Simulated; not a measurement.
## Ca3PbO: the effect of functional

The system is Ca3PbO.

```
Pb Ca O
1.0
     4.84700    0.00000    0.00000
     0.00000    4.84700    0.00000
     0.00000    0.00000    4.84700
Pb Ca O
1 3 1
Direct
  0.00000 0.00000 0.00000
  0.50000 0.50000 0.00000
  0.50000 0.00000 0.50000
  0.00000 0.50000 0.50000
  0.50000 0.50000 0.50000
```

Alike in all runs:

| Quantity | Value |
| --- | --- |
| Program | unnamed code |
| Task | band structure |
| Potentials or basis | all-electron LAPW, scalar-relativistic |
| Basis error allowed | 0.002 eV/atom |
| k mesh | 6 × 6 × 6 |
| Occupations | fermi-dirac, width 0.05 eV |
| Spin | no spin polarisation |

```csv
functional,cutoff,pressure (GPa)
PBEsol,223 eV (chosen from the basis error),-1.6
LDA,222 eV (chosen from the basis error),?
r2SCAN,223 eV (chosen from the basis error),-0.4
```

Question: What does the run with functional LDA give?

Answer: Pressure -4.1 GPa.

Wall-clock times with 5 atoms in the input: PBEsol band structure, 50 s; LDA band structure, 50 s; r2SCAN band structure, 66 s. They ran on 4 threads of Intel Xeon at 2.5 GHz (Skylake/Cascade Lake). This isn't a like-for-like benchmark. The hosts were shared with other jobs. The program was a development build.
